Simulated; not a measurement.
Crystal: TlCl.

```
CELL_PARAMETERS angstrom
3.83400 0.00000 0.00000
0.00000 3.83400 0.00000
0.00000 0.00000 3.83400
ATOMIC_POSITIONS crystal
Tl 0.00000 0.00000 0.00000
Cl 0.50000 0.50000 0.50000
```

Below is the output of the program for this cell. Logs are shortened: lines on timing, memory, paths and dates and some standing lists are left out, and cuts for length are marked.

```text
Warning: RAYON_NUM_THREADS=2 ignored (pool sized by the plan → 2); use --threads N
Engine: dft, x86_64-unknown-linux-gnu
Pseudopotentials: kind: paw
Pseudopotential: Tl, paw, valence charge 13, recommended cutoff 420 eV (normal), Tl.paw
Pseudopotential: Cl, paw, valence charge 7, recommended cutoff 420 eV (normal), Cl.paw
Functional definition: PBE
  parameter kappa = 0.804
  parameter beta = 0.06672455060314922
  exchange = pbe_x(kappa = kappa, mu = beta*pi^2/3)
  correlation = pbe_c(beta = beta)
Crystal: 2 atoms, lattice volume = 56.358 Å³
Basis set: ecut = 420 eV, 1141 PW (Γ), exchange–correlation on 54×54×54 points (8 copies of the dense FFT grid, shifted against one another)
Bands: 14, of which v1, the nominal top of the filled ones, is band 10 counted from 1 (9 counted from 0)
Symmetry: 48 space group operations
Space group: Pm-3m (ITA 221), of the structure as read, at distance tolerance 3.8e-5 Å
k-points: 20 of 343
Non-local potential: Tl, projectors of the file, l = 0: 2, l = 1: 2, l = 2: 2, l = 3: 1
Non-local potential: Cl, projectors of the file, l = 0: 2, l = 1: 2, l = 2: 2
PAW form: soft (Blöchl's): semilocal exchange-correlation on the pseudo side does not see the compensation charge
PAW one-centre angular grid: Tl, 590 points (default); XC on 64 Gauss nodes
PAW one-centre angular grid: Cl, 110 points (default); XC on 64 Gauss nodes
Initial density: superposition of atomic densities (neutral atoms: chi_scale 0, normalization atom), corrected by the library's trained network
Initial wavefunctions: pseudopotential atomic-orbital guess
Functional: x = pbe(κ = 0.804, μ = 0.2195149727645171), c = pbe(β = 0.06672455060314922)
SCF iter   1: F=—  HF=-12525.599498 eV  |F-HF|=—  |Δ(HF+E_count)|=         —  Δρ=4.17e-4  dr2=7.04e-5  ethr=1.77e-3  ⟨swp⟩=6.3  Hψ=1561  notcnv=0
preconditioner: auto → none  [insulator: Δε(μ)=2.526 eV  Ē_g=13.443 eV  σ=0.018 eV  W_gap=1.00  n_scr=6 (ndim 8)  ℏωp=22.1 eV  f_vac=0.000  D(μ)=0.00/eV (n_scr^D=0)  ε∞_Penn≈3.7]
SCF iter   2: F=—  HF=-12525.598886 eV  |F-HF|=—  |Δ(HF+E_count)|=   6.12e-4  Δρ=8.42e-4  dr2=7.58e-4  ethr=3.52e-7  ⟨swp⟩=3.0  Hψ=768  notcnv=0
SCF iter   3: F=—  HF=-12525.598752 eV  |F-HF|=—  |Δ(HF+E_count)|=   1.34e-4  Δρ=5.37e-4  dr2=3.08e-4  ethr=3.52e-7  ⟨swp⟩=2.0  Hψ=480  notcnv=0
SCF iter   4: F=—  HF=-12525.598686 eV  |F-HF|=—  |Δ(HF+E_count)|=   6.54e-5  Δρ=2.17e-4  dr2=4.72e-5  ethr=3.52e-7  ⟨swp⟩=2.0  Hψ=480  notcnv=0
SCF iter   5: F=—  HF=-12525.598695 eV  |F-HF|=—  |Δ(HF+E_count)|=   8.43e-6  Δρ=2.11e-4  dr2=4.12e-5  ethr=2.36e-7  ⟨swp⟩=2.0  Hψ=481  notcnv=0
SCF iter   6: F=—  HF=-12525.598692 eV  |F-HF|=—  |Δ(HF+E_count)|=   2.65e-6  Δρ=1.77e-4  dr2=3.10e-5  ethr=2.06e-7  ⟨swp⟩=1.0  Hψ=280  notcnv=0
SCF iter   7: F=—  HF=-12525.598685 eV  |F-HF|=—  |Δ(HF+E_count)|=   7.39e-6  Δρ=8.45e-5  dr2=7.32e-6  ethr=1.55e-7  ⟨swp⟩=1.1  Hψ=282  notcnv=0
SCF iter   8: F=—  HF=-12525.598683 eV  |F-HF|=—  |Δ(HF+E_count)|=   2.04e-6  Δρ=2.88e-5  dr2=8.30e-7  ethr=3.66e-8  ⟨swp⟩=2.0  Hψ=333  notcnv=0
SCF iter   9: F=-12525.598682 eV  HF=-12525.598682 eV  |F-HF|=3.84e-8  |Δ(HF+E_count)|=   2.29e-7  Δρ=6.95e-6  dr2=4.83e-8  ethr=5.00e-10  ⟨swp⟩=3.2  Hψ=1099  notcnv=0
SCF 1 converged in 9 iterations: F = -12525.598682 eV  dr2 = 4.83e-8
  greatest PAW one-centre occupation: 0.967 electrons in one spin orbital (limit 2), on the Tl atom at site 0 (counted from 0), in its partial waves of l = 2
SCF converged after 9 iterations
Free energy (F): -12525.598682 eV
Harris-Foulkes:  -12525.598682 eV  (|F-HF|=3.84e-8)
Internal energy: -12525.598682 eV  (E = F + TS)
E sigma→0 (E₀):  -12525.598682 eV
Fermi energy:    6.311576 eV
--- Per-component energies (eV) ---
  E_band       = -38.686107
  E_kinetic    = 492.401353
  E_local      = -1191.403643  (includes V_loc(G=0)·N_el)
  E_nonlocal   = 346.413758
  E_hartree    = 422.032792
  E_xc         = -338.475649
  E_vxc        = -264.498991  (∫ρ·V_xc dr)
  E_paw        = -10820.953568  (= ΣΔE_a)
  E_vpaw       = -265.662417  (= ΣTr[D̂ρ^β])
  E_aug_tail   = 0.000124  (compensation charges beyond the density's cutoff)
  E_ewald      = -1435.613851
  E_smearing   = -0.000000  (= −TS)
  E_closure    = -0.000000  (closes the sum)
  Σ components = -12525.598682   (vs F -12525.598682, Δ=0.00e0)
--- Forces (eV/Å), atoms counted from 1 ---
  atom   1  Tl    -0.00000000     0.00000000    -0.00000000
  atom   2  Cl     0.00000000    -0.00000000     0.00000000
  max |Σ_I F_I| component: 4.31e-30 eV/Å
--- Stress (GPa, compression-positive) ---
        1.284615       0.000000       0.000000
       -0.000000       1.284615       0.000000
        0.000000       0.000000       1.284615
  P = ⅓ Tr σ = 1.2846 GPa (12.846 kbar)
--- Band table (eV; the first three rows and the last of 20) ---
  k-point 0: bands = ["-8.5720", "-4.7312", "-4.7312", "-4.4863", "-4.4863", "-4.4863", "0.6617", "3.6820", "3.6820", "3.6820", "13.0058", "13.0058", "13.0343", "13.0343"]
  k-point 1: bands = ["-8.5271", "-4.7285", "-4.6979", "-4.5018", "-4.5018", "-4.4849", "0.4787", "3.7584", "3.7584", "3.8504", "11.2012", "12.7923", "12.7923", "13.1281"]
  k-point 2: bands = ["-8.4223", "-4.7223", "-4.6256", "-4.5361", "-4.5361", "-4.4817", "0.0950", "3.9377", "3.9377", "4.3455", "9.1606", "12.2530", "12.2530", "13.4662"]
  k-point 19: bands = ["-8.0500", "-4.6573", "-4.6573", "-4.6324", "-4.4322", "-4.4322", "2.5755", "3.1704", "3.1704", "3.2885", "7.9903", "7.9903", "8.5203", "17.3086"]
```

Problem. Write the input and the command behind it.

Solution. Single point with PBE, no spin polarisation. The files as run (others can give the same):

input.yaml
```yaml
crystal:
  lattice:
    - [3.834, 0.0, 0.0]
    - [0.0, 3.834, 0.0]
    - [0.0, 0.0, 3.834]
  atoms:
    - { symbol: Tl, position: [0.0, 0.0, 0.0] }
    - { symbol: Cl, position: [0.5, 0.5, 0.5] }
hamiltonian:
  xc: pbe
  pseudopotentials: { kind: paw }
kpoints:
  mp_grid: { grid: [7, 7, 7] }
scf:
  occupations: { method: gaussian, width: 0.018 }
output:
  forces: true
  stress: true
  eigenvalues: true
```

Potentials or basis: built-in PAW.
Command:
```sh
$ dft run input.yaml --threads 2 --pin off --max-ram 5632MiB --backend cpu --events-out ev --progress --plain --runs-dir out
```

Caveat: odd divisions of the mesh miss points on the zone boundary, where band edges often lie, so the gap on the mesh can be too wide; spin-orbit coupling is left out, which as a rule narrows the gap of such compounds by several tenths of an eV.

Time and hardware: the PBE single point behind this (2 atoms in its input) needed 1.5 s (wall time) on 2 threads of Intel Xeon at 2.5 GHz (Skylake/Cascade Lake), with a peak memory of 0.32 GiB. The host was shared, so the time is rough. The program was a development build.
